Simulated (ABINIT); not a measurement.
# CuCl (P6_3mc) in ABINIT: band structure with LDA

Aim: the band structure of CuCl with LDA.

Everything below comes from runs of ABINIT 10.8.3 (patched build). Logs are shortened: lines on timing, memory, paths and dates and some standing lists are left out, and cuts for length are marked. The log counts tension as positive stress, the text compression.

**1. The structure**

Symmetry: P6_3mc, No. 186, hexagonal system. The conventional cell has a = 3.910 Å, b = 3.910 Å, c = 6.420 Å, α = 90.00°, β = 90.00°, γ = 120.00°. Cu (site symmetry 3m) is surrounded by 4 Cl at 2.38 to 2.47 Å. Cl (site symmetry 3m) has 4 Cu at 2.38 to 2.47 Å as nearest neighbours.

**2. Band structure, LDA**

File run.abi:

```
# Datasets: ground state, then fixed potential
ndtset 2

# Pseudopotentials
pp_dirpath "./"
pseudos "Cu.LDA_PW-JTH.xml, Cl.LDA_PW-JTH.xml"

# Structure
acell 3*1.0 Angstrom
rprim
     3.9100000000     0.0000000000     0.0000000000
    -1.9550000000     3.3861593288     0.0000000000
     0.0000000000     0.0000000000     6.4200000000
ntypat 2
znucl 29 17
natom 4
typat 1 1 2 2
xred
     0.6666666667     0.3333333333     0.5000000000
     0.3333333333     0.6666666667     0.0000000000
     0.6666666667     0.3333333333     0.8850000000
     0.3333333333     0.6666666667     0.3850000000

# Plane-wave basis
ecut 26.0
pawecutdg 48.0

# Exchange and correlation
ixc 7

# Bands and occupations
occopt 3
tsmear 0.00183747

# SCF cycle
nstep 100

# Output
iomode 3
prtwf 0
prteig 0
prtebands 0
prtden1 1

# Dataset 1
kptopt1 1
ngkpt1 8 8 4
nshiftk1 1
shiftk1 0.0 0.0 0.0
nband1 32
tolvrs1 1.0e-9

# Dataset 2: bands along G-M-K-G-A-L-H-A
iscf2 -2
getden2 1
nband2 38
nbdbuf2 4
tolwfr2 1.0e-11
kptopt2 -7
ndivsm2 6
prteig2 1
kptbounds2
     0.0000000000     0.0000000000     0.0000000000
     0.5000000000     0.0000000000     0.0000000000
     0.3333333333     0.3333333333     0.0000000000
     0.0000000000     0.0000000000     0.0000000000
     0.0000000000     0.0000000000     0.5000000000
     0.5000000000     0.0000000000     0.5000000000
     0.3333333333     0.3333333333     0.5000000000
     0.0000000000     0.0000000000     0.5000000000
```

Potentials or basis: JTH PAW LDA v2.0.

On the command line:

```bash
> abinit run.abi > log 2>&1
```

run.abo:

```text
.Version 10.8.3 of ABINIT
 DATASET    1 : space group P6_3 m c (#186); Bravais hP (primitive hexag.)
================================================================================
 Values of the parameters that define the memory need for DATASET  1.
     intxc =       0    ionmov =       0      iscf =      17    lmnmax =      18
     lnmax =       6     mgfft =      60  mpssoang =       3    mqgrid =    3784
     natom =       4  nloc_mem =       2    nspden =       1   nspinor =       1
    nsppol =       1      nsym =      12    n1xccc =       1    ntypat =       2
    occopt =       3   xclevel =       1
       mpw =        3660          nfft =       77760          nkpt =          30
 PAW method is used; the additional fine FFT grid is defined by:
   mgfftf=        80    nfftf =    184320
================================================================================
================================================================================

 DATASET    2 : space group P6_3 m c (#186); Bravais hP (primitive hexag.)
================================================================================
 Values of the parameters that define the memory need for DATASET  2.
     intxc =       0    ionmov =       0      iscf =      -2    lmnmax =      18
     lnmax =       6     mgfft =      60  mpssoang =       3    mqgrid =    3784
     natom =       4  nloc_mem =       2    nspden =       1   nspinor =       1
    nsppol =       1      nsym =      12    n1xccc =       1    ntypat =       2
    occopt =       3   xclevel =       1
       mpw =        3670          nfft =       77760          nkpt =          69
 PAW method is used; the additional fine FFT grid is defined by:
   mgfftf=        80    nfftf =    184320
================================================================================
================================================================================

--------------------------------------------------------------------------------
------------- Echo of variables that govern the present computation ------------
--------------------------------------------------------------------------------
 -outvars: echo values of preprocessed input variables --------
            acell      1.8897261259E+00  1.8897261259E+00  1.8897261259E+00 Bohr
              amu      6.35460000E+01  3.54527000E+01
             ecut      2.60000000E+01 Hartree
           getden1          0
           getden2          1
             iscf1         17
             iscf2         -2
[... 1260 lines left out ...]
       0.666666666667      0.333333333333      0.500000000000
       0.333333333333      0.666666666667      0.000000000000
       0.666666666667      0.333333333333      0.885000000000
       0.333333333333      0.666666666667      0.385000000000

 cartesian coordinates (angstrom) at end:
    1      1.95500000000000     1.12871977626667     3.21000000000000
    2      0.00000000000000     2.25743955253333     0.00000000000000
    3      1.95500000000000     1.12871977626667     5.68170000000000
    4      0.00000000000000     2.25743955253333     2.47170000000000
 length scales=  1.889726125908  1.889726125908  1.889726125908 bohr
              =  1.000000000000  1.000000000000  1.000000000000 angstroms
 Eigenvalues (hartree) for nkpt=  69  k points:
 kpt#   1, nband= 38, wtk=  1.00000, kpt=  0.0000  0.0000  0.0000 (reduced coord)
  -3.93284   -3.93284   -2.38463   -2.38463   -2.38463   -2.38463   -2.38450   -2.38449
  -0.49229   -0.47837   -0.10971   -0.05690   -0.05690   -0.05497   -0.05497   -0.04791
   0.06185    0.06185    0.06833    0.06833    0.07085    0.09934    0.09934    0.10697
   0.11530    0.11530    0.12618    0.20340    0.34868    0.35493    0.35493    0.36194
   0.38953    0.38953    0.48050    0.48050    0.52392    0.54582
 kpt#   2, nband= 38, wtk=  1.00000, kpt=  0.0455  0.0000  0.0000 (reduced coord)
  -3.93284   -3.93284   -2.38463   -2.38463   -2.38463   -2.38463   -2.38450   -2.38449
  -0.49205   -0.47824   -0.10924   -0.05803   -0.05706   -0.05616   -0.05485   -0.04789
   0.06162    0.06180    0.06810    0.06838    0.07097    0.09821    0.09887    0.10664
   0.11229    0.11492    0.13096    0.20602    0.34767    0.35144    0.35624    0.36383
   0.38727    0.39108    0.47346    0.47858    0.53224    0.54846
 kpt#   3, nband= 38, wtk=  1.00000, kpt=  0.0909  0.0000  0.0000 (reduced coord)
  -3.93284   -3.93284   -2.38464   -2.38463   -2.38463   -2.38463   -2.38450   -2.38449
  -0.49133   -0.47787   -0.10784   -0.06143   -0.05939   -0.05744   -0.05460   -0.04784
   0.06097    0.06170    0.06751    0.06851    0.07128    0.09511    0.09750    0.10543
   0.10813    0.11382    0.14046    0.21323    0.34014    0.34867    0.35998    0.36717
[... 383 lines left out ...]
   0.10522    0.10522    0.19360    0.19360    0.31604    0.31604    0.36271    0.36271
   0.37046    0.37046    0.52643    0.52644    0.53418    0.53418
 kpt#  68, nband= 38, wtk=  1.00000, kpt=  0.0256  0.0256  0.5000 (reduced coord)
  -3.93284   -3.93284   -2.38463   -2.38463   -2.38463   -2.38463   -2.38449   -2.38449
  -0.48537   -0.48537   -0.08360   -0.08360   -0.05651   -0.05651   -0.05607   -0.05607
   0.06551    0.06551    0.06557    0.06557    0.08609    0.08609    0.10561    0.10561
   0.10639    0.10639    0.18748    0.18748    0.31933    0.31933    0.36436    0.36436
   0.36636    0.36636    0.53358    0.53375    0.53795    0.53996
 kpt#  69, nband= 38, wtk=  1.00000, kpt=  0.0000  0.0000  0.5000 (reduced coord)
  -3.93284   -3.93284   -2.38463   -2.38463   -2.38463   -2.38463   -2.38449   -2.38449
  -0.48555   -0.48555   -0.08337   -0.08337   -0.05605   -0.05605   -0.05605   -0.05605
   0.06558    0.06558    0.06558    0.06558    0.08607    0.08607    0.10679    0.10679
   0.10679    0.10679    0.18524    0.18524    0.32050    0.32050    0.36500    0.36500
   0.36500    0.36500    0.53917    0.53917    0.54086    0.54456

== END DATASET(S) ==============================================================
================================================================================

 -outvars: echo values of variables after computation  --------
            acell      1.8897261259E+00  1.8897261259E+00  1.8897261259E+00 Bohr
           etotal1    -4.2658320407E+02
            fcart1     2.2776318545E-30  6.5749568215E-30  1.0301076262E-04
                       2.2776318545E-30  6.5749568215E-30  1.0301076262E-04
                      -6.8328955635E-30 -9.2049395502E-30 -1.0301076262E-04
                       2.2776318545E-30 -3.9449740929E-30 -1.0301076262E-04
            rprim      3.9100000000E+00  0.0000000000E+00  0.0000000000E+00
                      -1.9550000000E+00  3.3861593288E+00  0.0000000000E+00
                       0.0000000000E+00  0.0000000000E+00  6.4200000000E+00
           strten1     2.8720652220E-04  2.8720652217E-04  2.8612483744E-04
                       0.0000000000E+00  0.0000000000E+00  0.0000000000E+00
           xangst      1.9550000000E+00  1.1287197763E+00  3.2100000000E+00
                       4.4008163196E-16  2.2574395525E+00  0.0000000000E+00
                       1.9550000000E+00  1.1287197763E+00  5.6817000000E+00
                       4.4008163196E-16  2.2574395525E+00  2.4717000000E+00
             xred      6.6666666667E-01  3.3333333333E-01  5.0000000000E-01
                       3.3333333333E-01  6.6666666667E-01  0.0000000000E+00
                       6.6666666667E-01  3.3333333333E-01  8.8500000000E-01
                       3.3333333333E-01  6.6666666667E-01  3.8500000000E-01
 Calculation completed.
```

Wall time 5 min (1 thread of AMD EPYC 7R43 (Zen 3), shared host); peak memory 0.24 GiB.

What came out:

- Free energy: -11607.9203 eV
- Pressure: -8.4 GPa
- Largest force: 0.005 eV/Å
- Band gap on the k mesh: 0.30 eV, direct
- Band gap along the path: 0.30 eV, direct
- Valence electrons inside the program's atomic spheres: Cu 17.34; Cl 4.31

Forces on the atoms (eV/Å):
```
Cu   0.000  0.000  0.005
Cu   0.000  0.000  0.005
Cl   0.000  0.000 -0.005
Cl   0.000  0.000 -0.005
```

Levels at the corners of the path, in eV from the valence-band top:
```tsv
point	band 24	band 25	band 26	band 27	band 28	band 29
Γ	-0.23	0.00	0.00	0.30	2.40	6.35
M	-1.02	-0.59	-0.58	3.08	3.77	4.64
K	-0.99	-0.80	-0.80	4.35	4.35	4.58
Γ	-0.23	0.00	0.00	0.30	2.40	6.35
A	-0.23	-0.23	-0.23	1.90	1.90	5.58
L	-0.81	-0.79	-0.79	3.13	3.13	5.04
H	-1.09	-0.77	-0.77	4.09	4.09	5.58
A	-0.23	-0.23	-0.23	1.90	1.90	5.58
```

Expect the measured gap to be larger: semilocal functionals such as LDA lack the derivative discontinuity.
